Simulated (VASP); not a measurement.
InTe:

```
CELL_PARAMETERS angstrom
0.00000 3.08000 3.08000
3.08000 0.00000 3.08000
3.08000 3.08000 0.00000
ATOMIC_POSITIONS crystal
Te 0.50000 0.50000 0.50000
In 0.00000 0.00000 0.00000
```

Program: VASP 6.6.1. Alike in all runs: cell as given; cutoff (eV) 520. Hardware: 1 thread of Intel(R) Xeon(R) Platinum 8488C (Sapphire Rapids), with other jobs on the host.

Order these runs on this cell by their wall time, lowest first.
A. task single point; level PBE; potentials or basis VASP PAW PBE potentials, release 64 (Te, In_d); spin off; k mesh 8 × 8 × 8; smearing gaussian 0.011 eV
B. task band structure; level PBE; potentials or basis VASP PAW PBE potentials, release 64 (Te, In_d); spin off; k mesh 8 × 8 × 8; smearing fermi-dirac 0.05 eV
C. task band structure; level LDA; potentials or basis VASP PAW LDA potentials, release 64 (Te, In_d); spin SOC, no magnetisation; k mesh 6 × 6 × 6; smearing fermi-dirac 0.05 eV

A (15 s), B (77 s), C (270 s).
